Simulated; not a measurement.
## H7ClO3: field gradients at two levels of theory

Cell: a computed structure from the Materials Project (it need not be an observed phase).

```cif
data_structure
_symmetry_space_group_name_H-M 'P 1'
_symmetry_Int_Tables_number 1
_cell_length_a 6.1366
_cell_length_b 6.6430
_cell_length_c 6.7219
_cell_angle_alpha 105.132
_cell_angle_beta 110.878
_cell_angle_gamma 109.897
_cell_volume 216.75
loop_
_atom_site_label
_atom_site_type_symbol
_atom_site_fract_x
_atom_site_fract_y
_atom_site_fract_z
_atom_site_occupancy
H1 H 0.39560 0.03419 0.23016 1
H2 H 0.57495 0.27222 0.46531 1
H3 H 0.91490 0.20468 0.08215 1
H4 H 0.17732 0.45272 0.08855 1
H5 H 0.06316 0.45849 0.31393 1
H6 H 0.74658 0.66963 0.78825 1
H7 H 0.45127 0.53457 0.56727 1
H8 H 0.22718 0.78171 0.65621 1
H9 H 0.93953 0.56681 0.54477 1
H10 H 0.73697 0.83840 0.57301 1
H11 H 0.00080 0.02121 0.57679 1
H12 H 0.70855 0.05927 0.46168 1
H13 H 0.40563 0.44773 0.97971 1
H14 H 0.23133 0.56254 0.86990 1
Cl15 Cl 0.42457 0.13530 0.79466 1
Cl16 Cl 0.97866 0.83200 0.11692 1
O17 O 0.58558 0.15249 0.35073 1
O18 O 0.07816 0.35806 0.18449 1
O19 O 0.63788 0.59775 0.60637 1
O20 O 0.12313 0.60188 0.59066 1
O21 O 0.83300 0.00040 0.57898 1
O22 O 0.32219 0.54783 0.01635 1
```

Atoms are numbered from 1 in the order listed; like atoms form one site, named after its first atom.

First run. The numbers come from a DFT calculation (PBE, plane waves and PAW, scalar-relativistic, 420 eV cutoff, Γ-centred 5×4×4 k-points, Fermi–Dirac smearing 0.02 eV).

```json
{"site": "H3", "atom": "3", "V_zz (10²¹ V/m²)": "3.73", "η": "0.15"}
{"site": "H4", "atom": "4", "V_zz (10²¹ V/m²)": "0.40", "η": "0.17"}
{"site": "H5", "atom": "5", "V_zz (10²¹ V/m²)": "2.78", "η": "0.19"}
{"site": "H7", "atom": "7", "V_zz (10²¹ V/m²)": "3.92", "η": "0.07"}
{"site": "H10", "atom": "10", "V_zz (10²¹ V/m²)": "2.30", "η": "0.20"}
{"site": "H12", "atom": "12", "V_zz (10²¹ V/m²)": "0.58", "η": "0.41"}
{"site": "Cl15", "atom": "15", "V_zz (10²¹ V/m²)": "-5.12", "η": "0.89"}
{"site": "Cl16", "atom": "16", "V_zz (10²¹ V/m²)": "4.00", "η": "0.83"}
{"site": "O17", "atom": "17", "V_zz (10²¹ V/m²)": "-13.01", "η": "0.66"}
{"site": "O18", "atom": "18", "V_zz (10²¹ V/m²)": "-14.98", "η": "0.49"}
{"site": "O19", "atom": "19", "V_zz (10²¹ V/m²)": "11.46", "η": "0.96"}
{"site": "O20", "atom": "20", "V_zz (10²¹ V/m²)": "-11.52", "η": "0.98"}
{"site": "O21", "atom": "21", "V_zz (10²¹ V/m²)": "-14.37", "η": "0.37"}
{"site": "O22", "atom": "22", "V_zz (10²¹ V/m²)": "-13.25", "η": "0.60"}
```

Second run. The same atoms and settings, except that the functional is r2SCAN and the cutoff is 500 eV.

Q: What does the second run give?

A: 

```json
{"site": "H3", "atom": "3", "V_zz": "3.63", "η": "0.15", "change of V_zz": "-0.10"}
{"site": "H4", "atom": "4", "V_zz": "0.26", "η": "0.27", "change of V_zz": "-0.14"}
{"site": "H5", "atom": "5", "V_zz": "2.68", "η": "0.20", "change of V_zz": "-0.10"}
{"site": "H7", "atom": "7", "V_zz": "3.84", "η": "0.07", "change of V_zz": "-0.08"}
{"site": "H10", "atom": "10", "V_zz": "2.20", "η": "0.21", "change of V_zz": "-0.10"}
{"site": "H12", "atom": "12", "V_zz": "0.46", "η": "0.52", "change of V_zz": "-0.12"}
{"site": "Cl15", "atom": "15", "V_zz": "-4.57", "η": "0.97", "change of V_zz": "+0.55"}
{"site": "Cl16", "atom": "16", "V_zz": "3.66", "η": "0.88", "change of V_zz": "-0.34"}
{"site": "O17", "atom": "17", "V_zz": "-13.36", "η": "0.66", "change of V_zz": "-0.35"}
{"site": "O18", "atom": "18", "V_zz": "-15.36", "η": "0.48", "change of V_zz": "-0.38"}
{"site": "O19", "atom": "19", "V_zz": "11.82", "η": "0.98", "change of V_zz": "+0.36"}
{"site": "O20", "atom": "20", "V_zz": "-12.01", "η": "0.96", "change of V_zz": "-0.49"}
{"site": "O21", "atom": "21", "V_zz": "-14.66", "η": "0.37", "change of V_zz": "-0.29"}
{"site": "O22", "atom": "22", "V_zz": "-13.53", "η": "0.60", "change of V_zz": "-0.28"}
```

The largest change of V_zz is on Cl15, from -5.12 to -4.57. In per cent, |V_zz| changes by -21 to -2 on H, -11 to -9 on Cl, +2 to +4 on O (all sites that start above 0.5). The table leaves out 8 of the 22 sites, with |V_zz| up to 3.88; their tensors move by 0.10 at most along any direction. The statements above cover all sites.

The lattice is static: at room temperature water may turn and average the couplings of its hydrogen.
For the second run: The largest force is 0.6 eV/Å, so the atoms aren't at the calculated equilibrium and relaxing them would move these values.

Time and hardware: of two timed runs behind this (inputs of 22 atoms), the shorter needed 56 s of wall time and the longer 2.3 min, on one thread of Arm Neoverse V2. Launch command: `dft run input.yaml --threads 1 --pin off --max-ram 2560MiB --backend cpu --events-out ev --progress --plain --runs-dir out`. The hosts were shared with other jobs. The program was a development build.
